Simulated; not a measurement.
**CaB$_{6}$: checking an input**

We look at CaB$_{6}$: the coordinates of a database entry, unrelaxed (space group Pm-3m), with 7 atoms per cell. Forces or pressure are large there, so the entry is far from the computed equilibrium and may be faulty or of a sample under other conditions. Source: COD entry 1011310; the sample's temperature and pressure aren't taken into account, and it need not be the stable phase.

Method: DFT, PBE, PAW, plane waves, scalar-relativistic.

```yaml
crystal:
  lattice:
    - [4.145, 0.0, 0.0]
    - [0.0, 4.145, 0.0]
    - [0.0, 0.0, 4.145]
  atoms:
    - { symbol: Ca, position: [0.5, 0.5, 0.5] }
    - { symbol: B, position: [0.0, 0.0, 0.293] }
    - { symbol: B, position: [0.0, 0.0, 0.707] }
    - { symbol: B, position: [0.293, 0.0, 0.0] }
    - { symbol: B, position: [0.707, 0.0, 0.0] }
    - { symbol: B, position: [0.0, 0.293, 0.0] }
    - { symbol: B, position: [0.0, 0.707, 0.0] }
hamiltonian:
  xc: pbe
  pseudopotentials: { kind: paw }
basis:
  ecutwfc: 420
kpoints:
  mp_grid: { grid: [6, 6, 6] }
scf:
  occupations: { method: fermi_dirac, width: 0.05 }
  lower_state_search: "off"
  n_extra_bands: 0
  max_iter: 50
output:
  forces: true
  stress: true
```

Gaps of semilocal functionals run low against measured ones.

The run was started with:
```sh
dft run input.yaml --threads 2 --pin off --max-ram 5120MiB --backend cpu --events-out ev --progress --plain --runs-dir out
```

Machine: 2 threads of Arm Neoverse V2 (shared host).

Task: Does the program run this input?

Result: No, it refuses it: inconsistent input (scf.n_extra_bands, scf.occupations.method): n_bands = 14 leaves no empty band above the 14 bands per channel that the deck's 28 electrons occupy, and the occupations search for the Fermi level (a smearing at a finite width, or tetrahedra): a level found among occupied bands alone can fill a metal as an insulator [...]

Task: What has to change?

Result: The setting at fault is “0 bands beyond the filled ones”: with Fermi–Dirac smearing of 0.05 eV and the automatic number of bands the same cell converges in 6 iterations, with a gap of 0.20 eV on the k-mesh. Changes that cure it: 12 bands beyond the filled ones (6 iterations).
